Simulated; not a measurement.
YbP:

```
Yb P
1.0
     0.00000    2.77575    2.77575
     2.77575    0.00000    2.77575
     2.77575    2.77575    0.00000
Yb P
1 1
Direct
  0.50000 0.50000 0.50000
  0.00000 0.00000 0.00000
```

| Item | Value |
| --- | --- |
| Program | unnamed code |
| Task | relaxation of cell and atoms |
| Functional | PBE |
| Potentials or basis | built-in PAW |
| Cutoff | 420 eV (not typed: the program's choice for these potentials) |
| k mesh | 8 × 8 × 8 |
| Occupations | fermi-dirac, width 0.05 eV |
| Spin | collinear spin, ferromagnetic start |
| Starting moments | [1.0, 0.0] μB |

At the start: volume 21.39 Å³/atom.

**Question.** Where does the relaxation end?

**Answer.** It ends after 5 steps and the volume is 22.13 Å³/atom (+3.5 %); space group Fm-3m (No. 225, to 0.05 Å); moment 0.00 μB per cell.

Step by step:
```csv
step,energy change (eV),largest force (eV/Å),volume (Å³)
1,0.0000,0.0000,42.77
2,-0.0065,0.0000,45.22
3,-0.0107,0.0000,44.30
4,-0.0108,0.0000,44.25
5,-0.0109,0.0000,44.25
```

Final structure:
```cif
data_structure
_symmetry_space_group_name_H-M 'P 1'
_symmetry_Int_Tables_number 1
_cell_length_a 3.9703
_cell_length_b 3.9703
_cell_length_c 3.9703
_cell_angle_alpha 60.000
_cell_angle_beta 60.000
_cell_angle_gamma 60.000
_cell_volume 44.25
loop_
_atom_site_label
_atom_site_type_symbol
_atom_site_fract_x
_atom_site_fract_y
_atom_site_fract_z
_atom_site_occupancy
Yb1 Yb 0.50000 0.50000 0.50000 1
P1 P 0.00000 0.00000 0.00000 1
```

Caveat: the plane-wave basis is chosen anew once the cell has moved, so the energies of steps on either side of that aren't comparable; without U or exact exchange the f levels are misplaced, which can close gaps and shift moments and volumes; the starting moments weren't kept.

The PBE cell relaxation behind this (2 atoms in its input) took 18 s of wall time on 2 threads of Arm Neoverse V1, with a peak memory of 0.35 GiB. Command: `dft run input.yaml --threads 2 --pin off --max-ram 5632MiB --backend cpu --events-out ev --progress --plain --runs-dir out`. The host was shared with other jobs. The program was a development build.
